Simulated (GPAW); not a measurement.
# SnPt (P6_3/mmc) in GPAW: single point with PBE

Aim: the single point of SnPt with PBE.

Program: GPAW 26.7.0. These are calculated values, not measurements. Logs are shortened: lines on timing, memory, paths and dates and some standing lists are left out, and cuts for length are marked. The log counts tension as positive stress, the text compression.

## 1. Starting point

Symmetry: P6_3/mmc, No. 194, hexagonal system. The conventional cell has a = 4.101 Å, b = 4.101 Å, c = 5.441 Å, α = 90.00°, β = 90.00°, γ = 120.00°. Pt (site symmetry -3m) is surrounded by 2 Pt at 2.72 Å and 6 Sn at 2.73 Å. Sn (site symmetry -6m2) has 6 Pt at 2.73 Å as nearest neighbours.

## 2. Single point, PBE

Input file run.py:

```python
from ase import Atoms
from ase.dft.bandgap import bandgap
from ase.io import write
from ase.units import GPa
from gpaw import GPAW, PW

atoms = Atoms(['Pt', 'Pt', 'Sn', 'Sn'],
              cell=[[4.1014, 0.0, 0.0],
                    [-2.0507, 3.5519165911, 0.0],
                    [0.0, 0.0, 5.4405]],
              scaled_positions=[[0.0, 0.0, 0.5],
                                [0.0, 0.0, 0.0],
                                [0.6666666667, 0.3333333333, 0.75],
                                [0.3333333333, 0.6666666667, 0.25]],
              pbc=True)

calc = GPAW(mode=PW(500),
            xc='PBE',
            kpts={'size': (6, 6, 4), 'gamma': True},
            occupations={'name': 'fermi-dirac', 'width': 0.05},
            nbands=49,
            maxiter=120,
            txt='gpaw.txt')
atoms.calc = calc
energy = atoms.get_potential_energy()
forces = atoms.get_forces()
stress = atoms.get_stress()
calc.write('gs.gpw')
write('result.traj', atoms)
print(f'Energy: {energy:.6f} eV')
print('Forces (eV/A):')
print(forces.round(4))
print('Stress (GPa):', (stress / GPa).round(3))
print('Fermi level:', round(calc.get_fermi_level(), 4), 'eV')
print(f'Gap: {bandgap(calc)[0]:.4f} eV, direct: {bandgap(calc, direct=True)[0]:.4f} eV')
```

Potentials or basis: GPAW PAW data sets (gpaw-data 1.2.1), pw.

Command:

```bash
> OMP_NUM_THREADS=1 python run.py
```

gpaw.txt:

```text
__  _  _
 | _ |_)|_||  |
 |__||  | ||/\| - 26.7.0

Input parameters:
  mode=PW(ecut=500.0),
  kpts=MonkhorstPack(size=(6, 6, 4), gamma=True),
  maxiter=120,
  nbands=49,
  occupations=Occupations(name='fermi-dirac', width=0.05),
  xc=XC(name='PBE')

Diagonalizing LCAO Hamiltonian
Converting LCAO to pw mode

             Sn

       PtSn

       Pt

Atoms  # Å, Bohr magnetons
|   | symbol |         x |        y |        z |    initial magnetic moments |
|---|--------|-----------|----------|----------|-----------------------------|
| 0 |     Pt |  0.000000 | 0.000000 | 2.720250 | ( 0.0000,  0.0000,  0.0000) |
| 1 |     Pt |  0.000000 | 0.000000 | 0.000000 | ( 0.0000,  0.0000,  0.0000) |
| 2 |     Sn |  2.050700 | 1.183972 | 4.080375 | ( 0.0000,  0.0000,  0.0000) |
| 3 |     Sn | -0.000000 | 2.367944 | 1.360125 | ( 0.0000,  0.0000,  0.0000) |

Unit cell  # Å
| periodic |         x |        y |        z |  lengths |     angles |
|----------|-----------|----------|----------|----------|------------|
|      yes |  4.101400 | 0.000000 | 0.000000 | 4.101400 |  90.000000 |
|      yes | -2.050700 | 3.551917 | 0.000000 | 4.101400 |  90.000000 |
|      yes |  0.000000 | 0.000000 | 5.440500 | 5.440500 | 120.000000 |

Number of symmetries: 12
Symmetry operations  # r_c * U_cc + t_c -> r_c
|    | kind |            matrix            |
|----|------|------------------------------|
|  0 |  σ   |  1, 1, 0,  0,-1, 0,  0, 0, 1 |
|  1 |  S6  |  1, 1, 0, -1, 0, 0,  0, 0,-1 |
|  2 |  E   |  1, 0, 0,  0, 1, 0,  0, 0, 1 |
|  3 |  C2  |  1, 0, 0, -1,-1, 0,  0, 0,-1 |
|  4 |  C2  |  0, 1, 0,  1, 0, 0,  0, 0,-1 |
|  5 |  C3  |  0, 1, 0, -1,-1, 0,  0, 0, 1 |
|  6 |  S6  |  0,-1, 0,  1, 1, 0,  0, 0,-1 |
|  7 |  σ   |  0,-1, 0, -1, 0, 0,  0, 0, 1 |
|  8 |  σ   | -1, 0, 0,  1, 1, 0,  0, 0, 1 |
|  9 |  i   | -1, 0, 0,  0,-1, 0,  0, 0,-1 |
| 10 |  C3  | -1,-1, 0,  1, 0, 0,  0, 0, 1 |
| 11 |  C2  | -1,-1, 0,  0, 1, 0,  0, 0,-1 |

BZ-sampling:
  Number of BZ points: 144
  Number of IBZ points: 24

  Monkhorst-Pack size: [6, 6, 4]
  Monkhorst-Pack shift: [0.08333333333333333, 0.08333333333333333, 0.125]

K-points  # in reciprocal-cell coordinates
|     |                                coordinates |     weight |
|-----|--------------------------------------------|------------|
|   0 | (  0.00000000,   0.00000000,   0.00000000) | 0.00694444 |
|   1 | (  0.00000000,   0.00000000,   0.25000000) | 0.01388889 |
|   2 | (  0.00000000,   0.00000000,   0.50000000) | 0.00694444 |
|   3 | (  0.16666667,   0.00000000,  -0.25000000) | 0.04166667 |
|   4 | (  0.16666667,   0.00000000,   0.00000000) | 0.04166667 |
|   5 | (  0.16666667,   0.00000000,   0.25000000) | 0.04166667 |
|   6 | (  0.16666667,   0.00000000,   0.50000000) | 0.04166667 |
|   7 | (  0.33333333,  -0.16666667,   0.00000000) | 0.04166667 |
|   8 | (  0.33333333,  -0.16666667,   0.25000000) | 0.08333333 |
|   9 | (  0.33333333,  -0.16666667,   0.50000000) | 0.04166667 |
| ... |                                            |            |
|  23 | (  0.50000000,   0.50000000,   0.50000000) | 0.02083333 |

Plane wave coefficients: 2041
Cutoff: 500.0 eV

Spin-components: 1 (collinear spins)
Bands:           49
Projectors:      24
Spin-degeneracy: 2
Datatype:        complex128

Parallelization:
  kpt:    1
  domain: 1
  band:   1

Density:
  Valence electrons: 60.0
  Components: 1
  Grid points: [24 24 30]
  Charge: 0.0  # |e|

Potential:
  Grid points: [24 24 30]

species:
  Pt:
    name:    Platinum
    Z:       78.0
    valence: 16
    core:    62
    charge:  0.0  # [|e|]
    compensation charges:
      type: gauss
      rc: 0.41  # [Å]
      lmax: 2
    cutoffs:
      filter: 2.26  # [Å]
      core: 2.26  # [Å]
    projectors
    | kind |    occ | energy [eV] | rcut [Å] |
    |------|--------|-------------|----------|
    |   6s |  1.000 |      -5.628 |    1.307 |
    |   5p |  6.000 |     -56.051 |    1.371 |
    |   6p |  0.000 |      -0.845 |    1.371 |
    |   5d |  9.000 |      -6.153 |    1.307 |
    |    s |        |      21.583 |    1.307 |
    |    d |        |      21.058 |    1.307 |

    Using partial waves for Pt as LCAO basis

  Sn:
    name:    Tin
    Z:       50.0
    valence: 14
    core:    36
    charge:  0.0  # [|e|]
    compensation charges:
      type: gauss
      rc: 0.38  # [Å]
      lmax: 2
    cutoffs:
      filter: 2.23  # [Å]
      core: 2.35  # [Å]
    projectors
    | kind |    occ | energy [eV] | rcut [Å] |
    |------|--------|-------------|----------|
    |   5s |  2.000 |     -10.538 |    1.201 |
    |   5p |  2.000 |      -3.696 |    1.270 |
    |   4d | 10.000 |     -25.845 |    1.185 |
    |    s |        |      16.674 |    1.201 |
    |    p |        |      23.515 |    1.270 |
    |    d |        |       1.367 |    1.185 |

    Using partial waves for Sn as LCAO basis

Reference energy: -1336772.112149  # eV

eigensolver:
  PPCG
  Converge bands: occupied
  niter=2

density mixing:
  MSR1-Mixer
  Pratt-step length: 0.05
  Maximum mixing coefficient: 0.75
  Old densities: 10
  SVD Regularization: 0.005
  Good broyden scale: 1.0
  Trust region scale: 1.0
  Backstep threshold: 4.0
  History deletion threshold: 6.0
  Fourier metric: weight=20.0, sigma=0.015

occupation numbers:
  Fermi-Dirac:
    width: 0.0500  # eV

poisson solver:
  ecut: 4000.0  # eV

xc functional:
  name: PBE with 2 nearest neighbor stencil

convergence criteria:
- Maximum [total energy] change in last 3 cyles: 0.0005 eV / valence electron
- Maximum integral of absolute [dens]ity change: 0.0001 electrons / valence electron
- Maximum integral of absolute [eigenst]ate change: 4e-08 eV^2 / valence electron
maximum number of iterations: 120

SCF iterations
|iter     | |      energy | eigst |  dens |
|---------|-|-------------|-------|-------|
|iter:   1| |  -23.762771 | +0.42 |       |
|iter:   2| |  -23.770475 | -1.62 | -1.33 |
|iter:   3| |  -23.987420 | -1.33 | -1.34 |
|iter:   4| |  -23.131502 | -1.95 | -1.43 |
|iter:   5| |  -23.135827 | -3.25 | -2.33 |
|iter:   6| |  -23.127819c| -3.81 | -2.41 |
|iter:   7| |  -23.128889c| -4.01 | -2.75 |
|iter:   8| |  -23.129043c| -5.12 | -3.43 |
|iter:   9| |  -23.129051c| -6.45 | -4.19c|
|iter:  10| |  -23.129052c| -7.24 | -4.66c|
|iter:  11| |  -23.129052c| -7.87c| -5.36c|

Converged in 11 steps
Energy contributions relative to reference atoms: (reference = -1336772.112149)

Energy contributions:
  Kinetic:          12.098334
  Coulomb:         -12.641175
  Zero:             -1.115477
  External:          0.000000
  Xc:              -21.462122
  Entropy:          -0.017225
  Spinorbit:         0.000000
  ----------------------------
  Free energy:     -23.137664
  Extrapolated:    -23.129052

dipole moment: (-14.030479, -24.301503, -18.611402)  # |e|*Ang

Fermi level: 9.717
Eigenvalues  # (at kpt = [0.000, 0.000, 0.000])
| band index |      eig [eV] | occ [0-2] |
|------------|---------------|-----------|
|          0 |       -43.544 |     2.000 |
|        ... |               |           |
|         20 |         4.353 |     2.000 |
|         21 |         4.353 |     2.000 |
|         22 |         5.510 |     2.000 |
|         23 |         5.510 |     2.000 |
|         24 |         6.453 |     2.000 |
|         25 |         6.453 |     2.000 |
[... 8 lines left out ...]
|         34 |        15.053 |     0.000 |
|         35 |        15.759 |     0.000 |
|        ... |               |           |
|         48 |        24.933 |     0.000 |

No gap
No difference between direct/indirect transitions

Forces  # eV/Ang
|        x |        y |        z |
|----------|----------|----------|
| -0.00000 |  0.00000 |  0.00000 |  # Pt   0
|  0.00000 |  0.00000 |  0.00000 |  # Pt   1
| -0.00000 | -0.00000 |  0.00033 |  # Sn   2
|  0.00000 |  0.00000 | -0.00033 |  # Sn   3

Stress tensor  # eV/Ang^3
|         x |         y |         z |
|-----------|-----------|-----------|
| -0.040473 |  0.000000 |  0.000000 |
|  0.000000 | -0.040473 |  0.000000 |
|  0.000000 |  0.000000 | -0.042915 |

# Writing to gs.gpw (mode='')
```

It took 49 s on 1 thread of Arm Neoverse V2, shared host; peak memory 0.21 GiB.

What came out:

* Free energy: -23.1377 eV
* Pressure: 6.6 GPa
* Band gap on the k mesh: none (metal or under the smearing width)

Stress tensor (GPa, compression positive):
```
6.48 0.00 0.00
0.00 6.48 0.00
0.00 0.00 6.88
```

Caveat: the cutoff is short for stress and forces, so pressures can be off by a GPa or more. Spin-orbit coupling is left out, which matters for the levels of Pt.
